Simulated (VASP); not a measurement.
**Cs2NaYCl6: equation of state with PBE**

Crystal: Cs2NaYCl6.

```
Cs Y Cl Na
1.0
     0.00000    5.36980    5.36980
     5.36980    0.00000    5.36980
     5.36980    5.36980    0.00000
Cs Y Cl Na
2 1 6 1
Cartesian
  8.0547 8.0547 8.0547
  2.6849 2.6849 2.6849
  0.0000 0.0000 0.0000
  5.3698 5.3698 8.1202
  5.3698 5.3698 2.6194
  5.3698 8.1202 5.3698
  8.1202 5.3698 5.3698
  5.3698 2.6194 5.3698
  2.6194 5.3698 5.3698
  5.3698 5.3698 5.3698
```

* Program: VASP 6.6.1
* Task: equation of state
* Functional: PBE
* Potentials or basis: VASP PAW PBE potentials, release 64 (Cs_sv, Y_sv, Cl, Na_pv)
* Cutoff: 520 eV
* k mesh: 5 × 5 × 5
* Occupations: fermi-dirac, width 0.05 eV
* Spin: no spin polarisation

The equilibrium volume is 32.11 Å³/atom, the bulk modulus at fixed shape and positions is 26 GPa and the pressure derivative of the bulk modulus is 4.6.

Energy against volume, from the lowest point:
```tsv
volume (Å³/atom)	energy (meV/atom)
29.109	27.13
29.729	16.41
30.348	8.62
30.967	3.47
31.587	0.68
32.206	0.00
32.825	1.23
```

All runs of the series together: 20 min on 1 thread of AMD EPYC 9R14 (Zen 4), on a shared host.

Caveat: the cell was scaled at fixed shape and fractional positions, which overstates the stiffness of a crystal with free parameters, most of all of layers and chains. Spin-orbit coupling is left out, which matters for the levels of Cs.
